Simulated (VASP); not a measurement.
# CsI (Fm-3m) in VASP: further runs

One crystal, CsI, is run at these levels: PBEsol; tasks: single point.

All numbers are computed with VASP 6.6.1; they aren't measurements. Logs are shortened: lines on timing, memory, paths and dates and some standing lists are left out, and cuts for length are marked.

**1. The structure**

It takes space group Fm-3m (No. 225, cubic). Conventional cell: a = 7.810 Å, b = 7.810 Å, c = 7.810 Å, α = 90.00°, β = 90.00°, γ = 90.00°. Cs (site symmetry m-3m) is surrounded by 6 I at 3.91 Å. I (site symmetry m-3m) has 6 Cs at 3.91 Å as nearest neighbours.

The cell comes from a database or a generator and needn't be the stable form of this composition.

**2. Single point, PBEsol**

INCAR

```
PREC     = Low            # precision mode
ENCUT    = 460            # plane-wave cutoff, eV
EDIFF    = 1E-6           # SCF threshold, eV
ISMEAR   = 0              # smearing method
SIGMA    = 0.05           # smearing width, eV
LREAL    = F              # projectors in reciprocal space
LASPH    = T              # aspherical terms in the spheres
NELM     = 100            # most SCF steps
ALGO     = Normal         # electronic algorithm
ISIF     = 2              # what is computed and relaxed
LWAVE    = F              # write WAVECAR
LCHARG   = F              # write CHGCAR
GGA      = PS             # functional
ADDGRID  = F
```

KPOINTS

```
regular mesh
0
Gamma
  4 4 4
```

POSCAR

```
CsI
1.0
    0.0000000000      3.9050812520      3.9050812520
    3.9050812520      0.0000000000      3.9050812520
    3.9050812520      3.9050812520      0.0000000000
Cs I
1 1
Direct
    0.0000000000      0.0000000000      0.0000000000
    0.5000000000      0.5000000000      0.5000000000
```

Potentials or basis: VASP PAW PBE potentials, release 64 (Cs_sv, I).

The run is started by

```
> cat potpaw_PBE.64/Cs_sv/POTCAR potpaw_PBE.64/I/POTCAR > POTCAR
> mpirun -np 1 vasp_std > vasp.out
```

OUTCAR:

```text
PREC = Low
   ENCUT = 460
   EDIFF = 1E-6
   ISMEAR = 0
   LREAL = F
   LASPH = T
   NELM = 100
   ISIF = 2
   GGA = PS

 Found      8 irreducible k-points:

 Following reciprocal coordinates:
            Coordinates               Weight
  0.000000  0.000000  0.000000      1.000000
  0.250000  0.000000  0.000000      8.000000
  0.500000  0.000000  0.000000      4.000000
  0.250000  0.250000  0.000000      6.000000
  0.500000  0.250000  0.000000     24.000000
 -0.250000  0.250000  0.000000     12.000000
   k-points           NKPTS =      8   k-points in BZ     NKDIM =      8   number of bands    NBANDS=     12
   number of dos      NEDOS =    301   number of ions     NIONS =      2
   total plane-waves  NPLWV =  27000
   dimension x,y,z NGX =    30 NGY =   30 NGZ =   30
   dimension x,y,z NGXF=    30 NGYF=   30 NGZF=   30
   ions per type =               1   1
   NGX,Y,Z   is equivalent  to a cutoff of   9.03,  9.03,  9.03 a.u.
   NGXF,Y,Z  is equivalent  to a cutoff of   9.03,  9.03,  9.03 a.u.
 SYSTEM =  unknown system
   PREC   = low       normal or accurate (medium, high low for compatibility)
   ISTART =      0    job   : 0-new  1-cont  2-samecut
   ICHARG =      2    charge: 1-file 2-atom 10-const
   ISPIN  =      1    spin polarized calculation?
   LNONCOLLINEAR =      F non collinear calculations
   LSORBIT =      F    spin-orbit coupling
   LASPH  =      T    aspherical Exc in radial PAW
   ENCUT  =  460.0 eV  33.81 Ry    5.81 a.u.   9.66  9.66  9.66*2*pi/ulx,y,z
   NELM   =    100;   NELMIN=  2; NELMDL= -5     # of ELM steps
   EDIFF  = 0.1E-05   stopping-criterion for ELM
   LREAL  =      F    real-space projection
   EDIFFG = 0.1E-04   stopping-criterion for IOM
   NSW    =      0    number of steps for IOM
   IBRION =     -1    ionic relax: 0-MD 1-quasi-New 2-CG
   NFREE  =      0    steps in history (QN), initial steepest desc. (CG)
   ISIF   =      2    stress and relaxation
   ISYM   =      2    0-nonsym 1-usesym 2-fastsym
   POTIM  = 0.5000    time-step for ionic-motion
   TEBEG  =    0.0;   TEEND  =   0.0 temperature during run
   PSTRESS=    0.0 pullay stress
   NELECT =      16.0000    total number of electrons
   NUPDOWN=      -1.0000    fix difference up-down
   EMIN   =  10.00;   EMAX   =-10.00  energy-range for DOS
   EFERMI =   0.00;   METHOD = LEGACY
   ISMEAR =     0;   SIGMA  =   0.05  broadening in eV -4-tet -1-fermi 0-gaus
   EFERMI_NEDOS =   21; number of points for ismear=-14 and -15
   IALGO  =     38    algorithm
   IMIX   =      4    mixing-type and parameters
     AMIX     =   0.40;   BMIX     =  1.00
     AMIX_MAG =   1.60;   BMIX_MAG =  1.00
  volume/ion in A,a.u.               =      59.55       401.87
  Fermi-wavevector in a.u.,A,eV,Ry     =   0.838445  1.584432  9.564767  0.702991
  Thomas-Fermi vector in A             =   1.952501
   LORBIT       =      0    0 simple, 1 ext, 2 COOP (PROOUT), +10 PAW based schemes
   GGA     = PS    functional components
   LHFCALC =     F    Hartree Fock is set to
   AEXX    =    0.0000 exact exchange contribution
   IVDW    =     0    specifies the selected vdW correction
   LEPSILON=     F    determine dielectric tensor
   LRPA    =     F    only Hartree local field effects (RPA)
 non-spin polarized calculation
 Gauss-broadening in eV      SIGMA  =   0.05
  energy-cutoff  :      460.00
  volume of cell :      119.10
 maximum number of plane-waves:      2698
   NGX = 19   NGY = 19   NGZ = 19

 number of electron      16.0000147 magnetization

 Free energy of the ion-electron system (eV)
  ---------------------------------------------------
  ext. energy  EPLUGINS =         0.00000000
  ---------------------------------------------------
  free energy    TOTEN  =        -5.75523001 eV

  energy without entropy =       -5.75523001  energy(sigma->0) =       -5.75523001

 E-fermi :  -0.6060     XC(G=0):  -6.8739

 val. band max:       -0.8505012707   @ k =   0.0000   0.0000   0.0000
 cond. band min:       2.9261842347   @ k =   0.0000   0.0000   0.0000
 fundamental gap:      3.7766855053
 Fermi energy:        -0.6059768665

 k-point     1 :       0.0000    0.0000    0.0000
  band No.  band energies     occupation
      1     -20.7961      2.00000
      2     -11.0686      2.00000
      3      -7.5754      2.00000
      4      -7.5753      2.00000
      5      -7.5753      2.00000
      6      -0.8505      2.00000
      7      -0.8505      2.00000
      8      -0.8505      2.00000
      9       2.9262      0.00000
     10       4.7641      0.00000
     11       4.7641      0.00000
     12       4.7641      0.00000

 k-point     2 :       0.2500    0.0000    0.0000
  band No.  band energies     occupation
      1     -20.7924      2.00000
      2     -11.0876      2.00000
      3      -7.5772      2.00000
      4      -7.5771      2.00000
      5      -7.5556      2.00000
      6      -1.2969      2.00000
      7      -1.0269      2.00000
      8      -1.0269      2.00000
      9       3.9767      0.00000
     10       4.7980      0.00000
     11       5.3313      0.00000
     12       5.3313      0.00000

 k-point     3 :       0.5000    0.0000    0.0000
  band No.  band energies     occupation
      1     -20.7886      2.00000
      2     -11.1064      2.00000
      3      -7.5789      2.00000
      4      -7.5788      2.00000
      5      -7.5360      2.00000
      6      -1.6405      2.00000
      7      -1.1858      2.00000
      8      -1.1858      2.00000
      9       4.9085      0.00000
     10       5.4209      0.00000
     11       6.4661      0.00000
     12       6.4662      0.00000

 k-point     4 :       0.2500    0.2500    0.0000
  band No.  band energies     occupation
      1     -20.7913      2.00000
      2     -11.0740      2.00000
      3      -7.6078      2.00000
      4      -7.6077      2.00000
      5      -7.5732      2.00000
      6      -1.3514      2.00000
      7      -0.9178      2.00000
      8      -0.9178      2.00000
      9       3.9431      0.00000
     10       4.0268      0.00000
     11       5.6461      0.00000
     12       5.9491      0.00000

 k-point     5 :       0.5000    0.2500    0.0000
  band No.  band energies     occupation
      1     -20.7876      2.00000
      2     -11.0726      2.00000
      3      -7.6540      2.00000
      4      -7.6101      2.00000
      5      -7.5944      2.00000
      6      -1.3542      2.00000
      7      -1.1287      2.00000
      8      -1.0696      2.00000
      9       4.2769      0.00000
     10       5.2070      0.00000
     11       6.3634      0.00000
     12       6.5325      0.00000

 k-point     6 :      -0.2500    0.2500    0.0000
  band No.  band energies     occupation
      1     -20.7888      2.00000
      2     -11.0863      2.00000
      3      -7.6483      2.00000
      4      -7.5795      2.00000
      5      -7.5508      2.00000
      6      -1.4822      2.00000
      7      -1.1701      2.00000
      8      -1.0191      2.00000
      9       4.7593      0.00000
     10       4.8708      0.00000
     11       5.7883      0.00000
     12       5.9553      0.00000

 [... further k-points ...]

------------------------ aborting loop because EDIFF is reached ----------------------------------------

  FORCE on cell =-STRESS in cart. coord.  units (eV):
  Direction    XX          YY          ZZ          XY          YZ          ZX
  --------------------------------------------------------------------------------------
  -------------------------------------------------------------------------------------
  Total       -0.4014869     -0.4014869     -0.4014869      0.0000000      0.0000000     -0.0000000
  in kB       -5.4008450     -5.4008450     -5.4008450      0.0000000      0.0000000     -0.0000000
  external PRESSURE =      -5.4008450 kB  Pullay stress =       0.0000000 kB

 VOLUME and BASIS-vectors are now :
 -----------------------------------------------------------------------------
  energy-cutoff  :      460.00
  volume of cell :      119.10
      direct lattice vectors                 reciprocal lattice vectors
     0.000000000  3.905081252  3.905081252    -0.128038309  0.128038309  0.128038309
     3.905081252  0.000000000  3.905081252     0.128038309 -0.128038309  0.128038309
     3.905081252  3.905081252  0.000000000     0.128038309  0.128038309 -0.128038309

 POSITION                                       TOTAL-FORCE (eV/Angst)
 -----------------------------------------------------------------------------------
      0.00000      0.00000      0.00000         0.000000     -0.000000     -0.000000
      3.90508      3.90508      3.90508        -0.000000      0.000000      0.000000
 -----------------------------------------------------------------------------------
    total drift:                                0.000000      0.000000      0.000000

  FREE ENERGIE OF THE ION-ELECTRON SYSTEM (eV)
  ---------------------------------------------------
  free  energy   TOTEN  =        -5.7552300125 eV

  energy  without entropy=       -5.7552300125  energy(sigma->0) =       -5.75523001
```

Wall time 3.3 s (1 thread of Intel Xeon 6975P-C (Granite Rapids), shared host); peak memory 0.13 GiB.

These settings aren't checked as converged: the numbers below hold their error.

Results:

```
Free energy            : -5.7552 eV
Pressure               : -0.5 GPa
Band gap on the k mesh : 3.78 eV, direct
```

Caveat: the PAW data sets were made with another functional, which shifts forces and pressure a little; spin-orbit coupling is left out, which moves the levels of the heavy elements.

**3. Single point, PBEsol**

INCAR is that of step 2.

KPOINTS is that of step 2.

POSCAR

```
CsI
1.0
    0.0000000000      3.9050812520      3.9050812520
    3.9050812520      0.0000000000      3.9050812520
    3.9050812520      3.9050812520      0.0000000000
Cs I
1 1
Direct
    0.0068730000      0.0052240000      0.0037130000
    0.4739350000      0.5114000000      0.5078310000
```

Potentials or basis: VASP PAW PBE potentials, release 64 (Cs_sv, I).

The run is started by

```
> cat potpaw_PBE.64/Cs_sv/POTCAR potpaw_PBE.64/I/POTCAR > POTCAR
> mpirun -np 1 vasp_std > vasp.out
```

Wall time 10 s (1 thread of Intel Xeon 6975P-C (Granite Rapids), shared host); peak memory 0.15 GiB.

The run converged, but some of its settings lie outside the range that counts as converged, so its numbers aren't taken as properties of the crystal.

What came out:

* Free energy: -5.7470 eV
* Pressure: -0.5 GPa
* Largest force: 0.105 eV/Å
* Band gap on the k mesh: 3.78 eV, direct

Caveat: the PAW data sets were made with another functional, which shifts forces and pressure a little; spin-orbit coupling is left out, which moves the levels of the heavy elements.
